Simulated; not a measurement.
**MoW: the effect of functional**

The system is MoW.

```
CELL_PARAMETERS angstrom
1.58974 -2.24910 0.00000
1.58974 2.24910 0.00000
0.00000 0.00000 4.51631
ATOMIC_POSITIONS crystal
W 0.50000 0.50000 0.50000
Mo 0.00000 0.00000 0.00000
```

The cell comes from a database or a generator and needn't be the stable form of this composition.

The cell isn't the ideal one: volume scaled by 1.02.

Alike in all runs:

* Program: an electronic-structure code
* Task: single point
* Potentials or basis: built-in PAW
* k mesh: 10 × 10 × 6
* Occupations: fermi-dirac, width 0.05 eV
* Spin: no spin polarisation

Task: One run gave: pressure -6.3 GPa. Which functional did it use?
A. r2SCAN
B. PBEsol
C. LDA

Result: A.

```csv
functional,cutoff,pressure (GPa)
LDA,420 eV (not typed: the program's choice for these potentials),-15.9
PBEsol,420 eV (not typed: the program's choice for these potentials),-10.9
r2SCAN,500 eV (not typed: the program's choice for these potentials),-6.3
```

Caveats: the PAW data sets come from PBE, with cores solved anew for the run's functional, which leaves a small shift of forces and pressure.

Runs at the PBE level aren't shown here.

Wall-clock times with 2 atoms in the input: PBEsol single point, 3.2 s; LDA single point, 4.3 s; r2SCAN single point, 6.2 s. They ran on one thread of Intel Xeon at 2.3 GHz. The times give a sense of scale, and aren't a controlled comparison. The hosts were shared, so the times are rough. The program was a development build.
